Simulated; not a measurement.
Start of a relaxation, O put at a hollow W-W-S site (WS2, R3m (No. 160), (1 0 1) face):

```yaml
crystal:
  lattice:
    - [6.31441, 0.00000, 0.00000]
    - [-1.57860, 6.10769, 0.00000]
    - [0.00000, 0.00000, 25.54317]
  atoms:
    - { symbol: S, position: [0.57529, 0.30116, 0.33277] }
    - { symbol: S, position: [0.07529, 0.30116, 0.33277] }
    - { symbol: S, position: [0.44799, 0.79195, 0.35114] }
    - { symbol: S, position: [0.94799, 0.79195, 0.35114] }
    - { symbol: W, position: [0.26718, 0.06872, 0.37724] }
    - { symbol: W, position: [0.76718, 0.06872, 0.37724] }
    - { symbol: S, position: [0.84199, 0.36796, 0.43861] }
    - { symbol: S, position: [0.34199, 0.36796, 0.43861] }
    - { symbol: S, position: [0.71696, 0.86782, 0.45891] }
    - { symbol: S, position: [0.21696, 0.86782, 0.45891] }
    - { symbol: W, position: [0.53581, 0.14320, 0.48585] }
    - { symbol: W, position: [0.03581, 0.14320, 0.48585] }
    - { symbol: S, position: [0.11425, 0.45698, 0.54686] }
    - { symbol: S, position: [0.61425, 0.45698, 0.54686] }
    - { symbol: S, position: [0.98264, 0.93052, 0.56858] }
    - { symbol: S, position: [0.48264, 0.93052, 0.56858] }
    - { symbol: W, position: [0.80313, 0.21250, 0.58366] }
    - { symbol: W, position: [0.30313, 0.21250, 0.58366] }
    - { symbol: O, position: [0.02964, 0.11851, 0.64473] }
```

Level of theory: DFT PBE+D3(BJ), scalar-relativistic, plane waves, PAW. Plane waves to 420 eV, a k mesh through Γ of 5×5×1 on the computed 19-atom cell and Gaussian smearing (0.05 eV); collinear spin. The cell repeats along c with a dipole correction in the vacuum.

Atoms 1, 2, 3, 4, 5, 6, 7, 8 (counted from 1) are held. The cell is fixed. Force threshold 0.03 eV/Å.

Problem. Where does it end?

Solution. The energy falls by 2.626 eV in 9 steps, to:

```
CELL_PARAMETERS angstrom
6.31441 0.00000 0.00000
-1.57860 6.10769 0.00000
0.00000 0.00000 25.54317
ATOMIC_POSITIONS crystal
S 0.57529 0.30116 0.33277
S 0.07529 0.30116 0.33277
S 0.44799 0.79195 0.35114
S 0.94799 0.79195 0.35114
W 0.26718 0.06872 0.37724
W 0.76718 0.06872 0.37724
S 0.84199 0.36796 0.43861
S 0.34199 0.36796 0.43861
S 0.71156 0.86614 0.45840
S 0.22164 0.86732 0.45802
W 0.53598 0.14377 0.48571
W 0.03487 0.13962 0.48471
S 0.11666 0.46283 0.53862
S 0.60892 0.43902 0.55253
S 0.97824 0.91329 0.56228
S 0.48865 0.95640 0.57276
W 0.84415 0.21607 0.58707
W 0.26330 0.21576 0.58723
O 0.06350 0.25726 0.64331
```

The end is the local minimum or symmetric point that this start leads to. The slab is only 6.5 Å thick, so the energy isn't converged with thickness.

Spin–orbit coupling is left out, which can shift energies with elements as heavy as these.

The reference crystal is a form of WS2, which isn't its usual structure.

Cost: 1 run of about 45 core-minutes, on Intel Xeon 6975P-C (Granite Rapids) (shared hosts).